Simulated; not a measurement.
**CoH: strain energy, fitted**

CoH, Fm-3m, a = 3.702 Å. The structure is a Materials Project entry; whether it is the stable form wasn't checked. The program: PBE, PAW, 420 eV, Γ-centred 16×16×12 mesh on 4 atoms, Gaussian smearing 0.10 eV; collinear spin, largest moment 1.2 μB. Series: shear of c along a, cell held, atoms fixed by symmetry; x is the strain in per cent (engineering shear). The axes a, b, c are those of the computed cell (2.618, 2.618, 3.702 Å), along [1 1 0], [-1 1 0], [0 0 1] of the cell named above. y is the free energy over the unstrained cell, V0 = 6.340 Å³/atom. Symmetry makes y even in x.

```
x (%) y (meV/atom)
  0.0          0.00
  1.5          0.53
  3.0          2.11
  4.5          4.76
  6.0          8.45
  9.0             ?
```

**Question.** Fit y = c2 x² + c4 x⁴ to the other rows, turn c2 into a modulus, and predict the missing energy.

**Answer.** Least squares on the rows shown. y = 0.23508 x² − 9.1960×10⁻⁶ x⁴. In eV per unit strain² c2 is 2.351; this is the shear stiffness (E = ½ C V0 γ²): 2 × 2.351 × 160.2 / (6.340) = 119 GPa. At x = 9.0 the fit asked for gives 18.98 meV/atom. The run gave 18.97 meV/atom, so the fit is 0.01 meV/atom too high, a small miss on the scale of the series. The form still works here, 50 % of the fitted range beyond its end.

Timing: 6 of the runs behind this (PBE single point; inputs of 4 atoms) took 41 s to 1.7 min of wall time each (median 95 s), on one thread (processor not recorded). The program was a development build.
